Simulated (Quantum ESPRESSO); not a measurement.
# LuSb (Fm-3m) in Quantum ESPRESSO: reference runs, part 2 of 2

Quantum ESPRESSO 7.5.

### 3 Single point, PBE (atoms moved at random, drawn with an rms of 0.05 Å)

Input file pw.in:

```
&CONTROL
  calculation = 'scf'
  prefix = 'pwscf'
  outdir = './tmp'
  pseudo_dir = './pseudo'
  tprnfor = .true.
  tstress = .true.
  disk_io = 'nowf'
/
&SYSTEM
  ibrav = 0
  nat = 2
  ntyp = 2
  ecutwfc = 55
  ecutrho = 440
  nbnd = 28
  occupations = 'smearing'
  smearing = 'fd'
  degauss = 0.00367493
/
&ELECTRONS
  conv_thr = 4d-10
  electron_maxstep = 120
  mixing_beta = 0.5
/
ATOMIC_SPECIES
Lu   174.9668 Lu.paw.z_25.atompaw.wentzcovitch.v1.2.upf
Sb   121.7600 sb_pbe_v1.4.uspp.F.UPF
CELL_PARAMETERS angstrom
   0.0000000000    3.0393308489    3.0393308489
   3.0393308489    0.0000000000    3.0393308489
   3.0393308489    3.0393308489    0.0000000000
ATOMIC_POSITIONS crystal
Lu     0.0009820000   -0.0053230000    0.0055600000
Sb     0.4921640000    0.5000520000    0.5093510000
K_POINTS automatic
8 8 8 0 0 0
```

Potentials or basis: SSSP 1.3 efficiency PBE.

Command:

```console
> OMP_NUM_THREADS=1 pw.x -in pw.in > pw.out
```

pw.out:

```text
This program is part of the open-source Quantum ESPRESSO suite
     for quantum simulation of materials; please cite
         "P. Giannozzi et al., J. Phys.:Condens. Matter 21 395502 (2009);
         "P. Giannozzi et al., J. Phys.:Condens. Matter 29 465901 (2017);
         "P. Giannozzi et al., J. Chem. Phys. 152 154105 (2020);
     in publications or presentations arising from this work. More details at

     file Lu.paw.z_25.atompaw.wentzcovitch.v1.2.upf: wavefunction(s)  6S 0P 5D 0D 0F renormalized

     G-vector sticks info
     --------------------
     sticks:   dense  smooth     PW     G-vecs:    dense   smooth      PW
     Sum        1993    1003    301                58887    20827    3479

     Using Slab Decomposition

     bravais-lattice index     =            0
     lattice parameter (alat)  =       8.1225  a.u.
     unit-cell volume          =     378.9313 (a.u.)^3
     number of atoms/cell      =            2
     number of atomic types    =            2
     number of electrons       =        40.00
     number of Kohn-Sham states=           28
     kinetic-energy cutoff     =      55.0000  Ry
     charge density cutoff     =     440.0000  Ry
     scf convergence threshold =      4.0E-10
     mixing beta               =       0.5000
     number of iterations used =            8  plain     mixing
     Exchange-correlation=  SLA  PW   PBX  PBC
                           (   1   4   3   4   0   0   0)

     celldm(1)=   8.122540  celldm(2)=   0.000000  celldm(3)=   0.000000
     celldm(4)=   0.000000  celldm(5)=   0.000000  celldm(6)=   0.000000

     crystal axes: (cart. coord. in units of alat)
               a(1) = (   0.000000   0.707107   0.707107 )
               a(2) = (   0.707107   0.000000   0.707107 )
               a(3) = (   0.707107   0.707107   0.000000 )

     reciprocal axes: (cart. coord. in units 2 pi/alat)
               b(1) = ( -0.707107  0.707107  0.707107 )
               b(2) = (  0.707107 -0.707107  0.707107 )
               b(3) = (  0.707107  0.707107 -0.707107 )

     PseudoPot. # 1 for Lu read from file:
     Lu.paw.z_25.atompaw.wentzcovitch.v1.2.upf
     Pseudo is Projector augmented-wave + core cor, Zval = 25.0
     Generated using ATOMPAW code
     Shape of augmentation charge: BESSEL
     Using radial grid of 1118 points,  8 beta functions with:
                l(1) =   0
                l(2) =   0
                l(3) =   1
                l(4) =   1
                l(5) =   2
                l(6) =   2
                l(7) =   3
                l(8) =   3
     Q(r) pseudized with 0 coefficients

     PseudoPot. # 2 for Sb read from file:
     sb_pbe_v1.4.uspp.F.UPF
     Pseudo is Ultrasoft + core correction, Zval = 15.0
     Generated by new atomic code, or converted to UPF format
     Using radial grid of  891 points,  6 beta functions with:
                l(1) =   0
                l(2) =   0
                l(3) =   1
                l(4) =   1
                l(5) =   2
                l(6) =   2
     Q(r) pseudized with  8 coefficients,  rinner =    1.350   1.350   1.350
                                                       1.350   1.350

     atomic species   valence    mass     pseudopotential
     Lu               25.00   174.96680     Lu( 1.00)
     Sb               15.00   121.76000     Sb( 1.00)

     No symmetry found

   Cartesian axes

     site n.     atom                  positions (alat units)
         1        Lu     tau(   1) = (   0.0001676   0.0046259  -0.0030696  )
         2        Sb     tau(   2) = (   0.7137557   0.7081780   0.7016027  )

     number of k points=   260  Fermi-Dirac smearing, width (Ry)=  0.0037

     Number of k-points >= 100: set verbosity='high' to print them.

     Dense  grid:    58887 G-vectors     FFT dimensions: (  60,  60,  60)

     Smooth grid:    20827 G-vectors     FFT dimensions: (  40,  40,  40)

     Initial potential from superposition of free atoms

     starting charge      38.9962, renormalised to      40.0000
     Starting wfcs are   41 randomized atomic wfcs

     Self-consistent Calculation

     iteration #  1     ecut=    55.00 Ry     beta= 0.50
     Davidson diagonalization with overlap
     ethr =  1.00E-02,  avg # of iterations =  6.0

     total energy              =   -1255.81260101 Ry
     estimated scf accuracy    <       9.93195136 Ry

     iteration #  2     ecut=    55.00 Ry     beta= 0.50
     Davidson diagonalization with overlap
     ethr =  1.00E-02,  avg # of iterations =  3.0

     total energy              =   -1263.57624295 Ry
     estimated scf accuracy    <      17.01724880 Ry

     iteration #  3     ecut=    55.00 Ry     beta= 0.50
     Davidson diagonalization with overlap
     ethr =  1.00E-02,  avg # of iterations =  2.0

     total energy              =   -1265.54436249 Ry
     estimated scf accuracy    <       0.85747458 Ry

     iteration #  4     ecut=    55.00 Ry     beta= 0.50
     Davidson diagonalization with overlap
     ethr =  2.14E-03,  avg # of iterations =  2.0

     total energy              =   -1264.87790611 Ry
     estimated scf accuracy    <       0.35178863 Ry

     iteration #  5     ecut=    55.00 Ry     beta= 0.50
     Davidson diagonalization with overlap
     ethr =  8.79E-04,  avg # of iterations =  3.1

     total energy              =   -1264.99337961 Ry
     estimated scf accuracy    <       0.31668589 Ry

     iteration #  6     ecut=    55.00 Ry     beta= 0.50
     Davidson diagonalization with overlap
     ethr =  7.92E-04,  avg # of iterations =  2.6

     total energy              =   -1265.27050238 Ry
     estimated scf accuracy    <       0.02452219 Ry

     iteration #  7     ecut=    55.00 Ry     beta= 0.50
     Davidson diagonalization with overlap
     ethr =  6.13E-05,  avg # of iterations =  3.0

     total energy              =   -1265.26214691 Ry
     estimated scf accuracy    <       0.01026674 Ry

     iteration #  8     ecut=    55.00 Ry     beta= 0.50
     Davidson diagonalization with overlap
     ethr =  2.57E-05,  avg # of iterations =  2.4

     total energy              =   -1265.26415699 Ry
     estimated scf accuracy    <       0.00079720 Ry

     iteration #  9     ecut=    55.00 Ry     beta= 0.50
     Davidson diagonalization with overlap
     ethr =  1.99E-06,  avg # of iterations =  4.1

     total energy              =   -1265.26460944 Ry
     estimated scf accuracy    <       0.00000180 Ry

     iteration # 10     ecut=    55.00 Ry     beta= 0.50
     Davidson diagonalization with overlap
     ethr =  4.50E-09,  avg # of iterations =  4.3

     total energy              =   -1265.26461376 Ry
     estimated scf accuracy    <       0.00000378 Ry

     iteration # 11     ecut=    55.00 Ry     beta= 0.50
     Davidson diagonalization with overlap
     ethr =  4.50E-09,  avg # of iterations =  2.0

     total energy              =   -1265.26461067 Ry
     estimated scf accuracy    <       0.00000426 Ry

     iteration # 12     ecut=    55.00 Ry     beta= 0.50
     Davidson diagonalization with overlap
     ethr =  4.50E-09,  avg # of iterations =  2.8

     total energy              =   -1265.26461169 Ry
     estimated scf accuracy    <       0.00000018 Ry

     iteration # 13     ecut=    55.00 Ry     beta= 0.50
     Davidson diagonalization with overlap
     ethr =  4.48E-10,  avg # of iterations =  2.6

     total energy              =   -1265.26461177 Ry
     estimated scf accuracy    <          1.3E-09 Ry

     iteration # 14     ecut=    55.00 Ry     beta= 0.50
     Davidson diagonalization with overlap
     ethr =  3.18E-12,  avg # of iterations =  3.8

     End of self-consistent calculation

     Number of k-points >= 100: set verbosity='high' to print the bands.

     the Fermi energy is    12.7135 ev

!    total energy              =   -1265.26461177 Ry
     estimated scf accuracy    <          8.2E-11 Ry
     smearing contrib. (-TS)   =      -0.00022730 Ry
     internal energy E=F+TS    =   -1265.26438447 Ry

     The total energy is F=E-TS. E is the sum of the following terms:
     one-electron contribution =    -521.47483908 Ry
     hartree contribution      =     244.50464008 Ry
     xc contribution           =     -85.64543254 Ry
     ewald contribution        =    -410.39782066 Ry
     one-center paw contrib.   =    -492.25093226 Ry

     convergence has been achieved in  14 iterations

     Forces acting on atoms (cartesian axes, Ry/au):

     atom    1 type  1   force =     0.00547352   -0.00299507   -0.00205011
     atom    2 type  2   force =    -0.00547352    0.00299507    0.00205011

     Total force =     0.009288     Total SCF correction =     0.000003

     Computing stress (Cartesian axis) and pressure

          total   stress  (Ry/bohr**3)                   (kbar)     P=        4.05
   0.00002990   0.00000096   0.00000066            4.40        0.14        0.10
   0.00000096   0.00002669  -0.00000036            0.14        3.93       -0.05
   0.00000066  -0.00000036   0.00002596            0.10       -0.05        3.82

=------------------------------------------------------------------------------=
   JOB DONE.
=------------------------------------------------------------------------------=
```

It took 7.3 min on 1 thread of Arm Neoverse V2, shared host; peak memory 0.88 GiB.

Results:

| Quantity | Value |
| --- | --- |
| Free energy | -17214.8020 eV |
| Pressure | 0.4 GPa |
| Largest force | 0.169 eV/Å |
| Band gap on the k mesh | none (metal or under the smearing width) |

Forces on the atoms (eV/Å):
```
Lu   0.141 -0.077 -0.053
Sb  -0.141  0.077  0.053
```

Spin-orbit coupling is left out, which matters for the levels of Lu, Sb.
